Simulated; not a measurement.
**How ZrO2 relaxes around defects on O sites**

Host: ZrO2 (baddeleyite type, P2_1/c), a cell from the COD. Each run holds one defect in a supercell and relaxes the ions at the host's lattice; DFT with the program (plane waves and PAW, scalar-relativistic, PBE). Charged cells have a uniform background.

```
 defect  cell charge  atoms in the cell  neighbours in the host (Å)  after relaxing (Å)  change (%)  gap on the mesh (eV)
vacancy            0                 47           3 Zr at 2.05–2.16                   ?           ?                     ?
vacancy           +2                 47           3 Zr at 2.05–2.16           2.26–2.33        +9.8                   3.6
N for O           -1                 48           3 Zr at 2.05–2.16           2.00–2.10        -2.3                   3.0
F for O           +1                 48           3 Zr at 2.05–2.16           2.16–2.31        +6.3                   3.7
```

(1) Estimate the withheld values for vacancy (0).

## Answers

(1) after relaxing (Å): 1.99–2.17; change (%): -0.8; gap on the mesh (eV): 0.9. The neighbours move outwards for vacancy (+2) and F for O (+1). They move inwards for vacancy (0) and N for O (-1). The widest shell is that of vacancy (+2) (+9.8 %), the tightest that of N for O (-1) (-2.3 %). For vacancy the cell charge alone (+0 or +2) moves the mean distance from 2.07 to 2.29 Å.

The perfect cells hold 48 atoms, so the defects feel their images. The calculated pressure of the neutral cells reaches 4 GPa. The atoms started on their sites, so minima off the site may be missed. Runs in which the defect rebuilt its surroundings (a neighbour moved by more than 0.75 Å, or the shell split) are left out, so the table shows the tamer cases.

Time and hardware: 4 timed runs behind this (inputs of 47 to 48 atoms) needed 4.6 to 9.6 min of wall time each, on 4 threads of various AMD EPYC, Arm Neoverse and Intel Xeon processors. Launch command: `dft run input.yaml --threads 4 --pin off --max-ram 8192MiB --backend cpu --events-out ev --progress --plain --runs-dir out`. The machines were shared, so the times are rough. The program was a development build.
